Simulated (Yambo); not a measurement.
An input for Yambo 5.3.0 (NbB2):

optics6.in

```
optics
chi
DipApproach= "Covariant"
Chimod= "IP"
% BndsRnXd
 1 | 30 |
%
% LongDrXd
 1 | 1 | 1 |
%
% QpntsRXd
 1 | 1 |
%
% EnRngeXd
 0 | 30 | eV
%
% DmRngeXd
 0.05 | 0.05 | eV
%
ETStpsXd= 150
```

The input scf.in:

```
&CONTROL
  calculation = 'scf'
  prefix = 'pwscf'
  outdir = './tmp'
  pseudo_dir = './pseudo'
/
&SYSTEM
  ibrav = 0
  A = 3.086
  nat = 3
  ntyp = 2
  ecutwfc = 82
  nbnd = 16
  occupations = 'smearing'
  smearing = 'fd'
  degauss = 0.00367493
  force_symmorphic = .true.
/
&ELECTRONS
  conv_thr = 6d-10
  electron_maxstep = 120
  mixing_beta = 0.5
/
ATOMIC_SPECIES
Nb    92.9064 Nb.upf
B     10.8100 B.upf
CELL_PARAMETERS alat
   1.0000000000    0.0000000000    0.0000000000
  -0.5000000000    0.8660254038    0.0000000000
   0.0000000000    0.0000000000    1.0712896954
ATOMIC_POSITIONS alat
Nb     0.0000000000    0.0000000000    0.0000000000
B      0.5000000000    0.2886751346    0.5356448477
B     -0.0000000001    0.5773502692    0.5356448477
K_POINTS automatic
12 12 10 0 0 0
```

The input nscf.in:

```
&CONTROL
  calculation = 'nscf'
  prefix = 'pwscf'
  outdir = './tmp'
  pseudo_dir = './pseudo'
/
&SYSTEM
  ibrav = 0
  A = 3.086
  nat = 3
  ntyp = 2
  ecutwfc = 82
  nbnd = 30
  occupations = 'smearing'
  smearing = 'fd'
  degauss = 0.00367493
  force_symmorphic = .true.
/
&ELECTRONS
  conv_thr = 1d-08
  diago_full_acc = .true.
  diago_thr_init = 1d-06
/
ATOMIC_SPECIES
Nb    92.9064 Nb.upf
B     10.8100 B.upf
CELL_PARAMETERS alat
   1.0000000000    0.0000000000    0.0000000000
  -0.5000000000    0.8660254038    0.0000000000
   0.0000000000    0.0000000000    1.0712896954
ATOMIC_POSITIONS alat
Nb     0.0000000000    0.0000000000    0.0000000000
B      0.5000000000    0.2886751346    0.5356448477
B     -0.0000000001    0.5773502692    0.5356448477
K_POINTS automatic
12 12 10 0 0 0
```

Potentials or basis: PseudoDojo 0.4.1 SR PBEsol standard.

Run with:

```console
$ OMP_NUM_THREADS=1 pw.x -in scf.in > scf.out
$ OMP_NUM_THREADS=1 pw.x -in nscf.in > nscf.out
$ cd tmp/pwscf.save; p2y; mv SAVE ../..; cd ../..
$ OMP_NUM_THREADS=1 yambo
$ OMP_NUM_THREADS=1 yambo -F optics6.in -J optics6 -C optics6_out
```

Question: How does this run end?

Answer: The run stopped without a result. It printed:

Yambo's report:

```text
[... sections 02.01 to 02.04 as in the set-up run ...]

  [02.05] Energies & Occupations
  ==============================

  [X] === General ===
  [X] Electronic Temperature                        :  0.258606E-1   300.100    [eV K]
  [X] Bosonic    Temperature                        :  0.258606E-1   300.100    [eV K]
  [X] Finite Temperature mode                       : yes
  [X] El. density                                   :  0.69683E+24 [cm-3]
[... 79 lines left out ...]

  [04.01] Setup: observables and procedures
  =========================================

   Smallest q vectors (crystal coordinates) :
        0.083333      0.083333      0.100000
   Smallest g0 vector in each direction: positive:   9   7   3
                                         negative:   4   6   2
   Lenght of G vectors in each direction:     1.24409759    1.24409759    1.00572247

  [ERROR] STOP signal received while in[04.01] Setup: observables and procedures

  [ERROR] Covariant dipoles not implemented for metals
```

Among its messages:

```text
[X] Metallic system
```

The Yambo run behind this (3 atoms in its input) lasted 1.3 s of wall time on one thread of Intel Xeon 6975P-C (Granite Rapids). The host was shared with other jobs, which can slow a run. The ground-state run before it isn't counted.
